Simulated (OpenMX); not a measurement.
## CdO under changes of volume

One of the cells (16.468 Å³/atom); the others are scaled copies at fixed shape and fractional positions:

```
CELL_PARAMETERS angstrom
3.64389 0.00000 0.00000
-1.82195 3.15571 0.00000
0.00000 0.00000 5.72849
ATOMIC_POSITIONS crystal
Cd 0.33333 0.66667 0.99866
Cd 0.66667 0.33333 0.49866
O 0.33333 0.66667 0.38624
O 0.66667 0.33333 0.88624
```

Measurements of this composition are mostly on another form, of space group No. 225.

| Property | Result |
| --- | --- |
| Program | OpenMX 3.8.5 |
| Functional | LDA |
| Potentials or basis | OpenMX 2013 LDA set, Cd7.0-s3p2d2, O6.0-s2p2d1, fixed grid of 42 × 42 × 75 points |
| k mesh | 9 × 9 × 5 |
| Occupations | fermi-dirac, width 0.05 eV |
| Spin | no spin polarisation |

```csv
volume (Å³/atom),energy over the lowest point (meV/atom),largest force (eV/Å)
15.480,0.00,0.042
15.809,?,?
16.139,5.12,0.068
16.468,14.40,0.058
16.797,27.56,0.074
17.127,44.12,0.095
17.456,63.68,0.076
```

Task: What does the run at 15.809 Å³/atom give?

Result: Energy over the lowest point 0.15 meV/atom; largest force 0.047 eV/Å.

Worked out: A Birch-Murnaghan fit of order 3 (a polynomial in V^(-2/3)) to the other rows has its minimum at 15.64 Å³/atom with B0 = V·E''(V) = 120 GPa and B' = 4.7 at fixed shape and positions, which overstates the stiffness. It gives 0.12 meV/atom at 15.809 Å³/atom, against the run's 0.15.

Energies are extrapolated to zero smearing.

Caveats: the basis of atomic orbitals isn't converged, which shifts pressures, moduli and gaps.

Timing: 7 timed runs behind this (LDA single point; inputs of 4 atoms) took 3.9 to 5.4 min of wall time each (median 5 min), on one thread of Intel Xeon Platinum 8259CL (Skylake/Cascade Lake). Launch command: `openmx CdO.dat -nt 1 > CdO.std`. The hosts were shared, so the times are rough.
